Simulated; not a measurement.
The system is FeI2.

```
I Fe
1.0
     4.04000    0.00000    0.00000
    -2.02000    3.49874    0.00000
     0.00000    0.00000    6.75000
I Fe
2 1
Direct
  0.66667 0.33333 0.75000
  0.33333 0.66667 0.25000
  0.00000 0.00000 0.00000
```

* Program: an electronic-structure code
* Task: relaxation of cell and atoms
* Functional: PBE
* Dispersion: D4
* Potentials or basis: built-in PAW
* Cutoff: 420 eV (not typed: the program's choice for these potentials)
* k mesh: 8 × 8 × 4
* Occupations: fermi-dirac, width 0.05 eV
* Spin: collinear spin, ferromagnetic start
* Starting moments: [0.0, 0.0, 3.0] μB

At the start: volume 31.80 Å³/atom.

**Question.** How do energy, volume and symmetry change on relaxing?

**Answer.** It ends after 6 steps and the volume is 29.83 Å³/atom (-6.2 %); space group P-3m1 (No. 164, to 0.05 Å); moment 4.00 μB per cell.

The path:
| step | energy change (eV) | largest force (eV/Å) | volume (Å³) |
| --- | --- | --- | --- |
| 1 | 0.0000 | 0.5812 | 95.41 |
| 2 | -0.0295 | 0.5783 | 93.42 |
| 3 | -0.0862 | 0.0410 | 90.48 |
| 4 | -0.0876 | 0.0098 | 89.55 |
| 5 | -0.0877 | 0.0022 | 89.50 |
| 6 | -0.0866 | 0.0023 | 89.50 |

Final structure:
```xyz
3
Lattice="3.9417 0.0000 0.0000 -1.9709 3.4136 0.0000 0.0000 0.0000 6.6514" Properties=species:S:1:pos:R:3 pbc="T T T"
I     1.9709    1.1379    5.0347
I     0.0000    2.2758    1.6167
Fe    0.0000    0.0000    0.0000
```

Caveat: the plane-wave basis is chosen anew once the cell has moved, so the energies of steps on either side of that aren't comparable.

Cost: a run of the PBE+D4 cell relaxation behind this (3 atoms in its input) took 89 s (wall time) on one thread of Intel Xeon at 2.3 GHz, with a peak memory of 0.55 GiB. The command was `dft run input.yaml --threads 1 --pin off --max-ram 3584MiB --backend cpu --events-out ev --progress --plain --runs-dir out`. The host was shared with other jobs. The program was a development build.
